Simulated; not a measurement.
Li3As (P6_3/mmc) from a database structure, relaxed with r2SCAN: space group P6_3/mmc (No. 194), hexagonal; a = 4.352 Å, c = 7.773 Å in the conventional setting, 15.94 Å³ an atom. Around Li lie 3 As at 2.51 Å; around Li lie 1 Li at 2.57 Å and 4 As at 2.60–2.82 Å; around As lie 11 Li at 2.51–2.82 Å. The primitive cell holds 8 atoms in 127.52 Å³. (Simulation; spin polarisation is off.)

Computed values: PBE gives a gap of 0.64 eV and PBE0 (25 % exact exchange) 1.79 eV; one over PBE's mean ε∞ is 0.133. HSE06 (6×6×2) gives a least gap of 1.17 eV and a least direct gap of 2.50 eV. r2SCAN's ε∞ is 6.53.

Problem. What is the density?

Solution. The cell holds 6 Li, 2 As: M = 6×6.940 + 2×74.922 = 191.48 u in V = 127.52 Å³. ρ = 1.66054 × M/V = 1.66054 × 191.48/127.52 = 2.493 g/cm³, for the static r2SCAN lattice.

Problem. Taking the gap as linear in the share of unscreened exchange, estimate the gap of the hybrid whose share is 1/ε∞.

Solution. The slope is (1.79 − 0.64)/0.25 = 4.60 eV per unit share, so E_g ≈ 0.64 + 4.60 × 0.133 = 1.25 eV. The run with that share gives 1.24 eV (6×6×2 mesh), -0.01 eV from the straight line.

Problem. At what wavelength does absorption set in by HSE06, excitons left aside?

Solution. λ = 1239.84 eV nm/E: 1060 nm for the least gap, where it needs phonons and is weak, and 496 nm for direct transitions. The direct edge lies in the visible range.

Problem. What refractive index and reflectivity at normal incidence follow, below the gap and above the phonons?

Solution. n = √6.53 = 2.555; R = ((n − 1)/(n + 1))² = (1.555/3.555)² = 19.1 % a face.

Spin-orbit coupling is left out.

The meshes of the hybrids are coarse, so their gaps aren't converged to the digits shown.

Run times: 9 timed runs behind this (inputs of 8 atoms) took 11 s to 4.4 min of wall time each (median 75 s), on 2 threads of AMD EPYC 7R13 (Zen 3), plus one NVIDIA H100 GPU for 3 of the runs. Among them: PBE relaxation, 12 s on 2 threads; PBE band structure, 14 s on 2 threads; r2SCAN relaxation, 21 s on 2 threads; HSE06 single point, 75 s on one NVIDIA H100 GPU, with 2 threads; PBE0 single point, 81 s on one NVIDIA H100 GPU, with 2 threads. Each time covers all that its run computed. The hosts were shared with other jobs. The program was a development build.
